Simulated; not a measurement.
Runs of the program on Sn2Ir. It takes space group Fm-3m (No. 225, cubic). Conventional cell: a = 6.338 Å, b = 6.338 Å, c = 6.338 Å, α = 90.00°, β = 90.00°, γ = 90.00°. Ir (site symmetry m-3m) has 8 Sn at 2.74 Å as nearest neighbours. Around Sn (site symmetry -43m) lie 4 Ir at 2.74 Å.

| task | level | cell | k mesh | cutoff (eV) | points for each segment of the path | mesh quality | gap on the mesh (eV) | pressure (GPa) | relaxed volume (Å³/atom) |
| --- | --- | --- | --- | --- | --- | --- | --- | --- | --- |
| relaxation of cell and atoms | r2SCAN+D3(BJ) | relaxed | 7 × 7 × 7 | 500 | - | not flagged | none | 0.0 | 21.18 |
| relaxation of cell and atoms | r2SCAN+D4 | relaxed | 7 × 7 × 7 | 500 | - | not flagged | none | 0.0 | 21.26 |
| band structure | LDA | as given | 4 × 4 × 4 | 420 | 14 | coarse | none | (b) | - |
| relaxation of cell and atoms | r2SCAN+rVV10 | relaxed | 7 × 7 × 7 | 500 | - | not flagged | none | 0.0 | 21.23 |
| band structure | r2SCAN | as given | 4 × 4 × 4 | 500 | 14 | coarse | none | 0.5 | - |
| relaxation of cell and atoms | r2SCAN+D3(BJ)-ATM | relaxed | 7 × 7 × 7 | 500 | - | not flagged | none | 0.0 | 21.26 |
| band structure | PBEsol | as given | 4 × 4 × 4 | 420 | 14 | coarse | none | (a) | - |
| relaxation of cell and atoms | r2SCAN | relaxed | 7 × 7 × 7 | 500 | - | not flagged | none | 0.0 | 21.46 |

Alike in all rows: potentials or basis built-in PAW; no spin polarisation; smearing fermi-dirac 0.05 eV.

**Question.** Estimate the missing entries.

**Answer.** (a) -0.7; (b) -3.0.

Caveats: some runs use coarse meshes; the PAW data sets come from PBE, with cores solved anew for the run's functional, which leaves a small shift of forces and pressure; the plane-wave basis is chosen anew once the cell has moved, so the energies of steps on either side of that aren't comparable (some runs); pairwise dispersion overbinds metals, which lowers pressure and volume (some runs); spin-orbit coupling is left out, which moves the levels of the heavy elements (some runs); the dispersion damping was fitted for another functional or another form of the correction (some runs).

A k mesh can miss the band edges, and the runs leave out spin-orbit coupling on Ir, Sn.

A gap of «none» marks a metal or a gap under the smearing width.

Runs at the PBE level aren't shown here.

Cost: 8 timed runs behind this (inputs of 3 atoms) needed 4.2 to 22 s of wall time each (median 14 s), on 2 threads of Arm Neoverse V1. Among them: PBEsol band structure, 4.2 s; LDA band structure, 5.9 s; r2SCAN band structure, 8.5 s; r2SCAN+D3(BJ) cell relaxation, 14 s; r2SCAN+D4 cell relaxation, 14 s; r2SCAN cell relaxation, 19 s. Launch command: `dft run input.yaml --threads 2 --pin off --max-ram 5632MiB --backend cpu --events-out ev --progress --plain --runs-dir out`. Each time covers all that its run computed. The hosts were shared with other jobs. The program was a development build.
